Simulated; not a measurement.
NbRu:

```
Ru Nb
1.0
     3.18400    0.00000    0.00000
     0.00000    3.18400    0.00000
     0.00000    0.00000    3.18400
Ru Nb
1 1
Direct
  0.50000 0.50000 0.50000
  0.00000 0.00000 0.00000
```

Base run:

```yaml
Program: an electronic-structure code
Functional: LDA
Potentials_or_basis: all-electron LAPW, scalar-relativistic
Cutoff: 247 eV
Density_cutoff: 987 eV
Basis_error_allowed: 0.001 eV/atom
k_mesh: 8 × 8 × 8
Occupations: fermi-dirac, width 0.05 eV
Spin: no spin polarisation
```

Its results: pressure -14.1 GPa.

Question: After a change of settings the same cell gave: pressure -9.6 GPa. Which change was it?
A. functional from LDA to r2SCAN
B. functional from LDA to PBEsol; potentials or basis from all-electron LAPW, scalar-relativistic to all-electron LAPW, non-relativistic
C. occupations from fermi-dirac, width 0.05 eV to gaussian, width 0.05 eV
D. functional from LDA to PBEsol

Answer: D.

PBEsol binds less tightly than LDA, so the same cell stands under more pressure.

Not every run made on this cell is shown here.

Timing: 7 timed runs behind this (inputs of 2 atoms) needed 8.2 to 24 s of wall time each (median 18 s), on one thread of various Arm Neoverse and Intel Xeon processors. The hosts were shared with other jobs. The program was a development build.
